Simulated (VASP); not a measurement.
CsO:

```
Cs O
1.0
     2.03751   -6.22326    0.00000
     2.03751    6.22326    0.00000
     0.00000    0.00000    4.44976
Cs O
2 2
Direct
  0.37494 0.62506 0.25000
  0.62506 0.37494 0.75000
  0.11682 0.88318 0.25000
  0.88318 0.11682 0.75000
```

The cell comes from a database or a generator and needn't be the stable form of this composition.

| Item | Value |
| --- | --- |
| Program | VASP 6.6.1 |
| Task | single point |
| Functional | PBE |
| Potentials or basis | VASP PAW PBE potentials, release 64 (Cs_sv, O) |
| Cutoff | 520 eV |
| k mesh | 7 × 7 × 6 |
| Occupations | fermi-dirac, width 0.05 eV |
| Spin | no spin polarisation |

On this cell: pressure -1.1 GPa; largest force 0.060 eV/Å; band gap on the k mesh none (metal or under the smearing width).

The same run follows on a disturbed copy (atoms moved at random, drawn with an rms of 0.05 Å):

```
CELL_PARAMETERS angstrom
2.03751 -6.22326 0.00000
2.03751 6.22326 0.00000
0.00000 0.00000 4.44976
ATOMIC_POSITIONS crystal
Cs 0.37421 0.62855 0.24824
Cs 0.61224 0.36773 0.75627
O 0.12274 0.88300 0.23852
O 0.88361 0.11934 0.75365
```

Problem. What does the disturbed cell give?

Solution. The energy (extrapolated to zero smearing) moves by +1.3 meV/atom; pressure -1.0 GPa; largest force 0.153 eV/Å; band gap on the k mesh none (metal or under the smearing width).

Forces on the atoms (eV/Å):
```
Cs   0.000  0.069  0.039
Cs   0.045 -0.103 -0.104
O   -0.043 -0.003  0.087
O   -0.001  0.037 -0.023
```

Stress tensor (GPa, compression positive):
```
-1.68  0.07 -0.02
 0.07 -0.03  0.05
-0.02  0.05 -1.36
```

Of two timed runs behind this (PBE single point; inputs of 4 atoms), the shorter took 4.3 min of wall time and the longer 14 min, on one MPI rank of Intel Xeon Platinum 8488C (Sapphire Rapids). Launch command: `mpirun -np 1 vasp_std > vasp.out`. The hosts were shared, so the times are rough.
